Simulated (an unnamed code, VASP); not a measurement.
One calculation of MgO2, two programs

```xyz
12
Lattice="4.8286 0.0000 0.0000 0.0000 4.8286 0.0000 0.0000 0.0000 4.8286" Properties=species:S:1:pos:R:3 pbc="T T T"
Mg    0.0000    2.4143    2.4143
Mg    2.4143    2.4143    0.0000
Mg    2.4143    0.0000    2.4143
Mg    0.0000    0.0000    0.0000
O     1.9825    0.4318    4.3968
O     0.4318    4.3968    1.9825
O     4.3968    1.9825    0.4318
O     2.8461    2.8461    2.8461
O     1.9825    1.9825    1.9825
O     0.4318    2.8461    4.3968
O     4.3968    0.4318    2.8461
O     2.8461    4.3968    0.4318
```

The cell is a database's computed one.

Alike in both runs: task relaxation of cell and atoms; functional PBE; k mesh 6 × 6 × 6; occupations gaussian, width 0.02 eV; no spin polarisation.

```csv
,VASP,unnamed code
version,VASP 6.6.1,unnamed code
potentials or method,"VASP PAW PBE potentials, release 64 (Mg, O)","scalar-relativistic, plane waves, PAW"
plane-wave cutoff (eV),600,420
valence electrons in the cell,56,88
```

The unnamed code gave:

- gap on the k mesh at the Fermi level, each at its own relaxed structure (eV): 3.87
- relaxed volume (Å³/atom): 9.77
- relaxed cell length with the largest relative difference (Å): 4.895
- energy change over the relaxation (meV/atom): -7

What did VASP give for the same quantities?

gap on the k mesh at the Fermi level, each at its own relaxed structure (eV): 3.81; relaxed volume (Å³/atom): 9.72; relaxed cell length with the largest relative difference (Å): 4.886; energy change over the relaxation (meV/atom): -5.

The two sets of potentials don't hold the same shells in valence.

A k mesh can miss the band edges. A hybrid or GW would open this gap; PBE tends to underestimate it.

Time and hardware:

- unnamed code: 18 s of wall time on 4 threads of an Arm Neoverse V1, started by `dft run input.yaml --threads 4 --pin off --max-ram 10240MiB --backend cpu --events-out ev --progress --plain --runs-dir out`.

Each time is that of a single run on a shared host, so it is rough. The unnamed code's time covers its whole relaxation, of 7 steps. The unnamed code was a development build. These times show the scale of the cost.
